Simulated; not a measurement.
# LuSb (Fm-3m): equation of state

How stiff is LuSb in PBEsol, and what volume does it want? The cell is scaled to several volumes.

Program: an electronic-structure code. These are calculated values, not measurements. Logs are shortened: lines on timing, memory, paths and dates and some standing lists are left out, and cuts for length are marked.

### Step 1. Starting point

It takes space group Fm-3m (No. 225, cubic). The conventional cell has a = 6.079 Å, b = 6.079 Å, c = 6.079 Å, α = 90.00°, β = 90.00°, γ = 90.00°. Lu (site symmetry m-3m) is surrounded by 6 Sb at 3.04 Å. Sb (site symmetry m-3m) is surrounded by 6 Lu at 3.04 Å.

The cell is a database's computed one.

### Step 2. Equation of state, PBEsol

Potentials or basis: all-electron LAPW, scalar-relativistic.

No new run: the results of the series are fitted here.

What came out:

```yaml
Equilibrium_volume: 26.99 Å³/atom
Bulk_modulus: 68 GPa
Pressure_derivative_of_the_bulk_modulus: 3.9
```

Energy against volume, from the lowest point:
| volume (Å³/atom) | energy (meV/atom) |
| --- | --- |
| 26.391 | 2.85 |
| 26.953 | 0.00 |
| 27.514 | 2.11 |
| 28.076 | 8.71 |
| 28.637 | 19.37 |
| 29.199 | 33.70 |
| 29.760 | 51.33 |

Run time: the PBEsol equation of state behind this (2 atoms in its input) took 93 s of wall time on one thread of Arm Neoverse V1. The host was shared with other jobs. The program was a development build.
